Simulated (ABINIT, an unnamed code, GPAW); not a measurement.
PBE against PBEsol over 6 crystals

Computed band gap (eV) at each level. Gaps hold for the cell as given (a database cell, not always the measured one). They are the smaller of the mesh's gap and, where one was run, the band path's. Brackets give the space group and the cell's volume in Å³ per atom. Not every cell is the stable form of its formula. Spin polarisation and spin-orbit coupling are off unless named.

- PBE: ABINIT (JTH PAW PBE v2.0) for SiS2, RuSi, SiO2; GPAW (GPAW PAW data sets (gpaw-data 1.2.1)) for ScAlN2; ABINIT (PseudoDojo NC SR PBE v0.4.1 standard) for BN; the unnamed code (all-electron LAPW, scalar-relativistic) for SiC; cutoffs 408 to 1143 eV for plane waves; k meshes of 180 to 864 points
- PBEsol: ABINIT (JTH PAW PBE v2.0, made for PBE) for SiS2, RuSi, BN, SiO2; GPAW (PAW data sets generated for this functional) for ScAlN2; the unnamed code (all-electron LAPW, scalar-relativistic) for SiC; cutoffs 408 to 800 eV for plane waves; k meshes of 180 to 864 points

```csv
crystal,PBE,PBEsol
"SiS2 (Ibam, 6 atoms; 24.57)",2.76,2.68
RuSi (P2_13; 13.05),0.23,0.23
"ScAlN2 (I4_1/amd, 8 atoms; 10.16)",0.98,0.88
"BN (P6_3mc, 4 atoms; 5.97)",5.27,4.96
"SiC (P6_3mc, 8 atoms; 10.31)",2.23,2.12
"SiO2 (P3_221, 9 atoms; 12.63)",5.93,5.81
```

**Question.** How do the values move from PBE?

**Answer.** PBEsol lies below PBE in 5 of 6 crystals, with a median shift of -0.11 eV (-0.31 eV for BN to +0.00 eV for RuSi); a straight line gives PBEsol ≈ 0.97 × PBE - 0.03 eV with a scatter of 0.07 eV. The figures use the values as printed. Columns can differ in potentials and cutoffs within a row, which adds scatter of its own. Where several set-ups ran one level, the entry is one near their median; a run lay far from it for BN.

Going from PBE to PBEsol leaves the gaps nearly unchanged or slightly smaller. Because each crystal keeps one cell, the shift isn't a volume effect. PBEsol has a weaker gradient enhancement of exchange and so sits closer to the local density approximation. This probably lowers the conduction edge relative to the more localised, anion-derived valence states of the nitrides, oxide, sulfide and carbide. In RuSi both edges are largely Ru d states hybridised with Si, so the changes probably cancel. The reduction doesn't simply follow gap size: SiO2 has the widest gap but shifts far less than BN, whose larger drop can't be credited to the functional alone.

Neither functional supplies the derivative discontinuity missing from semilocal Kohn-Sham gaps, which is why SiC and SiO2 remain well below their known experimental gaps. PBEsol's usual advantage for the lattice constants of solids therefore doesn't carry over to gaps. Relaxing each crystal with its own functional would add a structural contribution that could strengthen or offset these shifts.

Wall times: PBE band structure in the unnamed code (8 atoms), 25 s on 4 threads; PBEsol band structure in the unnamed code (8 atoms), 27 s on 4 threads. The times give a sense of scale. The hosts were shared with other jobs. The unnamed code was a development build.
